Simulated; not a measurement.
**ZnF2 with Cl replacing F: gradients before and after relaxing the atoms**

Start: a supercell of ZnF2 (space group Pbcn) built from a computed structure from the Materials Project (it need not be an observed phase), with all atoms left at the host's positions.

```cif
data_structure
_symmetry_space_group_name_H-M 'P 1'
_symmetry_Int_Tables_number 1
_cell_length_a 7.6448
_cell_length_b 6.9544
_cell_length_c 7.3422
_cell_angle_alpha 64.584
_cell_angle_beta 55.251
_cell_angle_gamma 60.166
_cell_volume 272.36
loop_
_atom_site_label
_atom_site_type_symbol
_atom_site_fract_x
_atom_site_fract_y
_atom_site_fract_z
_atom_site_occupancy
Zn1 Zn 0.45631 0.29369 0.20631 1
Zn2 Zn 0.95631 0.79369 0.70631 1
Zn3 Zn 0.54369 0.70631 0.29369 1
Zn4 Zn 0.04369 0.20631 0.79369 1
Zn5 Zn 0.04369 0.20631 0.29369 1
Zn6 Zn 0.54369 0.70631 0.79369 1
Zn7 Zn 0.45631 0.29369 0.70631 1
Zn8 Zn 0.95631 0.79369 0.20631 1
Cl9 Cl 0.98029 0.10030 0.63118 1
F10 F 0.48029 0.60030 0.13118 1
F11 F 0.78823 0.13118 0.10030 1
F12 F 0.28823 0.63118 0.60030 1
F13 F 0.35030 0.23029 0.53823 1
F14 F 0.85030 0.73029 0.03823 1
F15 F 0.38118 0.03823 0.23029 1
F16 F 0.88118 0.53823 0.73029 1
F17 F 0.11882 0.46177 0.26971 1
F18 F 0.61882 0.96177 0.76971 1
F19 F 0.14970 0.26971 0.96177 1
F20 F 0.64970 0.76971 0.46177 1
F21 F 0.71177 0.36882 0.39970 1
F22 F 0.21177 0.86882 0.89970 1
F23 F 0.51971 0.39970 0.86882 1
F24 F 0.01971 0.89970 0.36882 1
```

Sites (sets of like atoms) are named by element and the number of their first atom in this list.

All values are calculated (DFT, PBE, plane waves and PAW, scalar-relativistic, 420 eV cutoff, Γ-centred 3×3×3 k-points, Fermi–Dirac smearing 0.01 eV), not measured.

The largest force at the start is 3.8 eV/Å. Relaxing the ions at fixed cell moves them by 0.319 Å at most (atom 9, Cl) and 0.124 Å rms. End positions:

```
CELL_PARAMETERS angstrom
0.00000 5.65624 5.14289
4.68135 0.00000 5.14289
4.68135 5.65624 0.00000
ATOMIC_POSITIONS crystal
Zn 0.45575 0.29524 0.21076
Zn 0.96670 0.76812 0.70573
Zn 0.54278 0.71092 0.28483
Zn 0.05540 0.20832 0.81416
Zn 0.05194 0.20749 0.27584
Zn 0.53776 0.70554 0.79246
Zn 0.48451 0.28722 0.68883
Zn 0.95307 0.78925 0.21007
Cl 0.92813 0.12787 0.65829
F 0.47532 0.60306 0.12995
F 0.78590 0.13264 0.11917
F 0.29816 0.62693 0.59572
F 0.35823 0.22456 0.54084
F 0.85606 0.71801 0.03998
F 0.38869 0.04151 0.21847
F 0.87876 0.53523 0.73204
F 0.11840 0.46193 0.27585
F 0.60866 0.95360 0.77541
F 0.16056 0.29000 0.95111
F 0.64565 0.76780 0.46168
F 0.71582 0.37124 0.37221
F 0.20762 0.87029 0.90648
F 0.49298 0.41279 0.88006
F 0.03314 0.89044 0.36007
```

| site | atom | moved (Å) | first shell before | first shell after | V_zz before (10²¹ V/m²) | η before |
| --- | --- | --- | --- | --- | --- | --- |
| Zn1 | 1 | 0.036 | 6 F at 1.99–2.08 Å | 6 F at 1.99–2.09 Å | -0.92 | 0.20 |
| Zn2 | 2 | 0.155 | 5 F at 1.99–2.08 Å, 1 Cl at 2.04 Å | 5 F at 1.94–2.21 Å, 1 Cl at 2.26 Å | -3.86 | 0.46 |
| Zn4 | 4 | 0.222 | 1 Cl at 1.99 Å, 5 F at 1.99–2.08 Å | 5 F at 1.96–2.08 Å, 1 Cl at 2.22 Å | -4.63 | 0.01 |
| Zn6 | 6 | 0.054 | 6 F at 1.99–2.08 Å | 6 F at 1.98–2.11 Å | -0.99 | 0.18 |
| Zn7 | 7 | 0.170 | 6 F at 1.99–2.08 Å | 6 F at 1.98–2.11 Å | -1.02 | 0.15 |
| Zn8 | 8 | 0.040 | 6 F at 1.99–2.08 Å | 6 F at 1.98–2.09 Å | -1.01 | 0.07 |
| Cl | 9 | 0.319 | 3 Zn at 1.99–2.08 Å | 3 Zn at 2.22–2.29 Å | -12.36 | 0.45 |
| F18 | 18 | 0.098 | 3 Zn at 1.99–2.08 Å | 3 Zn at 1.98–2.21 Å | -8.37 | 0.78 |
| F19 | 19 | 0.166 | 3 Zn at 1.99–2.08 Å | 3 Zn at 1.94–2.10 Å | -8.88 | 0.60 |
| F23 | 23 | 0.160 | 3 Zn at 1.99–2.08 Å | 3 Zn at 1.99–2.09 Å | -8.80 | 0.60 |

(1) How do the gradients change?

## Answers

(1) 

```json
{"site": "Zn1", "atom": "1", "V_zz after": "0.55", "η after": "0.61", "change of V_zz": "–"}
{"site": "Zn2", "atom": "2", "V_zz after": "-2.90", "η after": "0.78", "change of V_zz": "+0.96"}
{"site": "Zn4", "atom": "4", "V_zz after": "-2.86", "η after": "0.72", "change of V_zz": "+1.77"}
{"site": "Zn6", "atom": "6", "V_zz after": "1.81", "η after": "0.76", "change of V_zz": "–"}
{"site": "Zn7", "atom": "7", "V_zz after": "2.39", "η after": "0.57", "change of V_zz": "–"}
{"site": "Zn8", "atom": "8", "V_zz after": "-1.35", "η after": "0.73", "change of V_zz": "-0.34"}
{"site": "Cl", "atom": "9", "V_zz after": "-8.29", "η after": "0.83", "change of V_zz": "+4.07"}
{"site": "F18", "atom": "18", "V_zz after": "8.22", "η after": "0.89", "change of V_zz": "–"}
{"site": "F19", "atom": "19", "V_zz after": "-8.19", "η after": "0.58", "change of V_zz": "+0.69"}
{"site": "F23", "atom": "23", "V_zz after": "-9.77", "η after": "0.51", "change of V_zz": "-0.97"}
```

The largest change of V_zz along a kept axis is on Cl, from -12.36 to -8.29. In per cent, |V_zz| changes by -38 to +34 on Zn, -33 on Cl, -8 to +11 on F (all sites that start above 0.5, bar those whose gradient vanishes or changes sign or whose main axis turns by over 40°). Where |V_zz| stays above 0.1 and the axes keep their order, η moves most on Zn4, from 0.01 to 0.72. On F18, Zn7, Zn6, Zn1 the largest principal value lies along another axis in the second run, so the two V_zz can't be compared directly. The table leaves out 14 of the 24 sites, with |V_zz| up to 8.87; their tensors move by 1.67 at most along any direction. The statements above cover all sites. The host's own positions weren't relaxed first, so part of the change far from the defect can be the host's relaxation.

The defect repeats with the cell of 24 atoms, so it feels its images: sites between two images don't show the values beside a lone defect, and zeros or small values of η there can come from the images' arrangement. F and Zn carry a gradient in the pure host already, so the values there aren't the defect's effect alone.
Before: The cell keeps the host's lattice, where the PBE pressure is 13 GPa. The neighbours have not yet relaxed around the defect (largest force 3.8 eV/Å), so the values at and beside it are those of a strained start, not of the defect in a real crystal.
After: The cell keeps the host's lattice, where the PBE pressure is 10 GPa.

Time and hardware: of two timed runs behind this (inputs of 24 atoms), the shorter took 97 s of wall time and the longer 4.9 min, on one thread of Arm Neoverse V2. Launch command: `dft run input.yaml --threads 1 --pin off --max-ram 3072MiB --backend cpu --events-out ev --progress --plain --runs-dir out`. The machines were shared with other jobs. The program was a development build.
